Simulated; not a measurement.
All numbers below come from DFT PBE, scalar-relativistic, plane waves, PAW. Settings: cutoff 420 eV, Γ-centred meshes spaced at most about 0.3 Å⁻¹ (2π included), Gaussian smearing. No spin polarisation.

These are static total energies at zero pressure.

Compare these two cells of SnS2, each relaxed at this level.

A.

```xyz
6
Lattice="-3.0659 3.0659 4.9315 3.0659 -3.0659 4.9315 3.0659 3.0659 -4.9315" Properties=species:S:1:pos:R:3 pbc="T T T"
Sn    0.0000    3.0659    2.4658
Sn    0.0000    0.0000    0.0000
S     1.6319    1.5329    6.1644
S     4.5988    1.4339   -1.2329
S     1.4339    1.5329    1.2329
S    -1.5329    1.6319    3.6986
```

B.

```xyz
3
Lattice="1.8514 1.0689 7.0317 -1.8514 1.0689 7.0317 0.0000 -2.1378 7.0317" Properties=species:S:1:pos:R:3 pbc="T T T"
Sn    0.0000    0.0000    0.0000
S     0.0000    0.0000    5.5541
S     0.0000    0.0000   15.5410
```

Question: Which would you expect to be lower, and how large is the difference?

Answer: B is lower, by 66 meV/atom. A has space group I-42d (No. 122), 30.9 Å³/atom and a gap of 1.89 eV on its mesh; B has the cadmium chloride type, space group R-3m (No. 166), 27.8 Å³/atom and a gap of 1.47 eV. Counting S atoms around Sn (those within 1.25 times the shortest such distance or 1.15 times the sum of covalent radii), A has Sn 4 and B has Sn 6. In A, around Sn lie 4 S at 2.43 Å; S is surrounded by 2 Sn at 2.43 Å. In B, Sn is surrounded by 6 S at 2.60 Å; S is surrounded by 3 Sn at 2.60 Å. Origin: A, reached from a Materials Project cell; B, invented. Shaken at random and relaxed again, B came back. The lowest form computed isn't among them: it has the cadmium iodide type, space group P-3m1 (No. 164), 27.5 Å³/atom, is reached from a Materials Project cell and lies under 1 meV/atom below the best shown.

No dispersion correction is applied, so the spacing and binding between layers, chains or molecules are poorly described (R-3m), and this can change margins and order among such cells. Kohn–Sham gaps at this level usually fall short of measured ones. Cells without such a test can be saddle points. Some candidate types were left out of the draw beforehand, so a known form may be missing.
